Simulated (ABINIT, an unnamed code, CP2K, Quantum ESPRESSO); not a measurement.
## LaS: equilibrium volume by level of theory

Symmetry: Fm-3m, No. 225, cubic system. Conventional cell: a = 5.854 Å, b = 5.854 Å, c = 5.854 Å, α = 90.00°, β = 90.00°, γ = 90.00°. Around La (site symmetry m-3m) lie 6 S at 2.93 Å. S (site symmetry m-3m) is surrounded by 6 La at 2.93 Å.

```tsv
rung	level	program and potentials	cutoff (eV)	k mesh	smearing	task	spin	core time	chip	equilibrium volume (Å³/atom)	miss	notes
GGA + dispersion	PBEsol+D3(BJ)	unnamed code, all-electron LAPW, scalar-relativistic	-	8 × 8 × 8	fermi-dirac 0.05	relaxation of cell and atoms	off	12 s	Intel Xeon 6975P-C Granite Rapids	23.67	-5.5 %	-
GGA + dispersion	BLYP+D3(BJ)	unnamed code, all-electron LAPW, scalar-relativistic	-	8 × 8 × 8	fermi-dirac 0.05	relaxation of cell and atoms	off	15 s	Arm Neoverse V1	24.88	-0.7 %	-
GGA + dispersion	BLYP+D4	unnamed code, all-electron LAPW, scalar-relativistic	-	8 × 8 × 8	fermi-dirac 0.05	relaxation of cell and atoms	off	18 s	Arm Neoverse V2	(a)	?	-
GGA + dispersion	PBEsol+D4	unnamed code, all-electron LAPW, scalar-relativistic	-	8 × 8 × 8	fermi-dirac 0.05	relaxation of cell and atoms	off	21 s	Arm Neoverse V2	24.07	-3.9 %	-
GGA	BLYP	unnamed code, all-electron LAPW, scalar-relativistic	-	8 × 8 × 8	fermi-dirac 0.05	relaxation of cell and atoms	off	29 s	Arm Neoverse V1	26.91	+7.4 %	-
GGA	PBEsol	unnamed code, all-electron LAPW, scalar-relativistic	-	8 × 8 × 8	fermi-dirac 0.05	equation of state	off	36 s	Arm Neoverse V2	24.48	-2.3 %	-
LDA	LDA	unnamed code, all-electron LAPW, scalar-relativistic	-	8 × 8 × 8	fermi-dirac 0.05	equation of state	off	45 s	Arm Neoverse V1	24.01	-4.2 %	-
LDA	LDA	unnamed code, all-electron LAPW, relativistic spinors	-	6 × 6 × 6	fermi-dirac 0.02	relaxation of cell and atoms	SOC, no magnetisation	48 s	Intel Xeon 6975P-C Granite Rapids	23.97	-4.3 %	coarse mesh
LDA	LDA	ABINIT, JTH PAW LDA v2.0	544	6 × 6 × 6	fermi-dirac 0.05	relaxation of cell and atoms	off	-	Intel Xeon Platinum 8259CL Skylake/Cascade Lake	24.05	-4.0 %	-
GGA	PBEsol	Quantum ESPRESSO, GBRV 1.5 PBEsol	612	8 × 8 × 8	fermi-dirac 0.05	equation of state	off	-	Arm Neoverse V2	24.48	-2.3 %	-
LDA	LDA	Quantum ESPRESSO, GBRV 1.5 LDA	612	8 × 8 × 8	fermi-dirac 0.05	equation of state	off	-	Arm Neoverse V2	(b)	?	-
GGA	PBEsol	Quantum ESPRESSO, PseudoDojo 0.4.1 SR PBEsol standard	1497	8 × 8 × 8	fermi-dirac 0.05	equation of state	off	-	Arm Neoverse V1	24.44	-2.4 %	-
GGA	PBEsol	ABINIT, PseudoDojo NC SR PBEsol v0.4.1 standard	1497	6 × 6 × 6	fermi-dirac 0.05	relaxation of cell and atoms	off	-	Arm Neoverse V2	(c)	?	-
LDA	LDA	CP2K, GTH_POTENTIALS La GTH-PADE-q11, S GTH-PADE-q6; TZVP-MOLOPT-SR-GTH, TZVP-MOLOPT-PBE-GTH basis	-	8 × 8 × 8	fermi-dirac 0.05	equation of state	off	-	Intel Xeon Platinum 8259CL Skylake/Cascade Lake	24.17	-3.5 %	atomic basis
meta-GGA	r2SCAN	CP2K, POTENTIAL_UZH La GTH-SCAN-q11, S GTH-SCAN-q6; TZVP-MOLOPT-SR-GTH, TZVP-MOLOPT-SCAN-GTH basis	-	8 × 8 × 8	fermi-dirac 0.1	equation of state	off	-	Arm Neoverse V1	25.53	+1.9 %	atomic basis
```

Times are single runs on shared hosts and different chips, so they are rough; meshes, cutoffs and the tasks' sizes weigh on the time. Smearing widths are in eV. For a metal such meshes aren't converged. Meshes differ between rows, which moves values too. Meshes are those of the run's cell of 2 atoms unless a note names another. Relaxations start from the cell shown or near it and stop with a little pressure left. Misses use the values as printed. Runs on faulty files, with rough fits or with known faults for this quantity aren't shown. PBE isn't shown for this crystal.

Measured: 25.05 Å³/atom (arxiv:cond-mat/0701778). The runs are for a static lattice.

Problem. Estimate the values left out from the other rows.

Solution. (a) 25.40 Å³/atom, miss +1.4 %; (b) 24.02 Å³/atom, miss -4.1 %; (c) 24.40 Å³/atom, miss -2.6 %.

Quantum ESPRESSO was version 7.5.
